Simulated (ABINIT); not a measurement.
A run of ABINIT 10.8.3 (patched build) is set up as follows.

File run.abi:

```
ndtset 7
getwfk -1
scalecart1 3*0.9795861087
scalecart2 3*0.9864848297
scalecart3 3*0.9932883884
scalecart4 3*1.0000000000
scalecart5 3*1.0066227096
scalecart6 3*1.0131594038
scalecart7 3*1.0196128224

pp_dirpath "./"
pseudos "Cr.GGA_PBE-JTH.xml"

acell 4.8587547043 4.8587547043 4.8587547043
rprim
    -0.5773502692     0.5773502692     0.5773502692
     0.5773502692    -0.5773502692     0.5773502692
     0.5773502692     0.5773502692    -0.5773502692
ntypat 1
znucl 24
natom 1
typat 1
xred
     0.0000000000     0.0000000000     0.0000000000

ecut 761.918815 eV
pawecutdg 50.0

kptopt 1
ngkpt 7 7 7
nshiftk 1
shiftk 0.0 0.0 0.0

ixc -497498
usekden 1
pawxcdev 0

nband 12
occopt 3
tsmear 0.05 eV

nsppol 2
spinat
     0.0000000000     0.0000000000     3.0000000000

nstep 100
tolvrs 1.0e-7

iomode 3
prtwf 1
prtden 0
prteig 0
prtebands 0
enunit 2
```

Potentials or basis: JTH PAW PBE v2.0.

Run with:

```console
$ abinit run.abi > log 2>&1
```

(1) Predict the equilibrium volume.

(2) Estimate the bulk modulus.

Answers

(1) 11.31 Å³/atom (rough: see the caveat).

(2) 276 GPa (rough).

Caveat: the k mesh is coarse (spacing up to 0.43 Å⁻¹), so the values aren't converged; pressures at fixed basis lie under the slope of the energies; the minimum lies near or beyond the end of the volumes run; the PAW data sets were made with another functional, which shifts forces and pressure a little.

Cost: the r2SCAN equation of state behind this took 6.7 min on one thread of Arm Neoverse V2. The host was shared with other jobs, which can slow a run.
